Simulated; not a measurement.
Independent-particle absorption of AlGaN2 (P-4m2, a = 3.168 Å, b = 3.168 Å, c = 4.463 Å, α = 90.00°, β = 90.00°, γ = 90.00°), no local fields or excitons, 0.1 eV broadening. Theory: DFT PBE, scalar-relativistic, plane waves, PAW.

Cutoff 420 eV; k points 8×8×6 on the computed 4-atom cell (Γ-centred); Gaussian smearing, width 0.02 eV; no spin polarisation. The spectrum is summed on a 12×12×9 mesh.

```yaml
crystal:
  lattice:
    - [3.16827, 0.00000, 0.00000]
    - [0.00000, 3.16827, 0.00000]
    - [0.00000, 0.00000, 4.46314]
  atoms:
    - { symbol: Al, position: [0.50000, 0.50000, 0.50000] }
    - { symbol: Ga, position: [0.00000, 0.00000, 0.00000] }
    - { symbol: N, position: [0.50000, 0.00000, 0.73827] }
    - { symbol: N, position: [0.00000, 0.50000, 0.26173] }
```

(photon energy (eV), ε2,xx): (0.0, 0.00), (0.4, 0.00), (0.8, 0.00), (1.2, 0.00), (1.6, 0.00), (2.0, 0.00), (2.4, 0.00), (2.8, 0.59), (3.2, 1.02), (3.6, 1.23), (4.0, 1.45), (4.4, 1.67), (4.8, 1.89), (5.2, 2.21), (5.6, 3.69), (6.0, 7.29), (6.4, 8.15), (6.8, 7.76), (7.2, 7.06), (7.6, 6.81), (8.0, 5.67), (8.4, 4.16), (8.8, 4.78), (9.2, 6.27), (9.6, 6.29), (10.0, 6.10), (10.4, 4.73), (10.8, 4.18), (11.2, 5.68), (11.6, 6.34), (12.0, 6.78), (12.4, 4.42), (12.8, 3.37), (13.2, 2.73), (13.6, 2.29), (14.0, 1.80)

The strongest peak lies near 6.4 eV. ε∞ (xx, yy, zz) = 5.4, 5.4, 5.4.

Cost: 1 run of about 0.96 core-minutes, on Arm Neoverse V2 (shared hosts).